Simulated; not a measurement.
**AlCu$_{3}$: clamped-ion elastic tensor**

Computed with an electronic-structure code, DFT PBE, scalar-relativistic, plane waves, PAW. Cutoff 420 eV, 8×8×8 k-points (Γ-centred), Fermi-Dirac smearing of 0.15 eV. No spin polarisation.

Relaxed structure:
```xyz
8
Lattice="4.2363 0.0000 0.0000 0.0000 5.2053 0.0000 0.0000 0.0000 4.5385" Properties=species:S:1:pos:R:3 pbc="T T T"
Al    0.0000    0.0000    3.0204
Al    2.1182    2.6026    1.5181
Cu    0.0000    2.6026    3.0261
Cu    2.1182    0.0000    1.5124
Cu    0.0000    1.3063    0.7469
Cu    0.0000    3.8990    0.7469
Cu    2.1182    1.2963    3.7916
Cu    2.1182    3.9089    3.7916
```

In a metal, frequencies and elastic constants depend on the k mesh and the smearing, soft modes and shear constants most.

Q: Give the clamped-ion elastic constants (GPa, Voigt order xx yy zz yz xz xy, on the axes of the cell above).

A:
```
245.4  77.6  83.1   0.0   0.0   0.0
 77.6 222.7  94.3   0.0   0.0   0.0
 83.1  94.3 218.6   0.0   0.0   0.0
  0.0   0.0   0.0  56.1   0.0   0.0
  0.0   0.0   0.0   0.0  52.6   0.0
  0.0   0.0   0.0   0.0   0.0  48.5
```

Q: And the moduli of a polycrystal (Hill averages)?

A: B = 133 GPa, G = 59 GPa, E = 155 GPa, ν = 0.31.

Whether AlCu3 exists in this form wasn't checked.

Cost: 1 run of about 19 core-minutes, on Intel Xeon Processor @ 2.70GHz (shared hosts).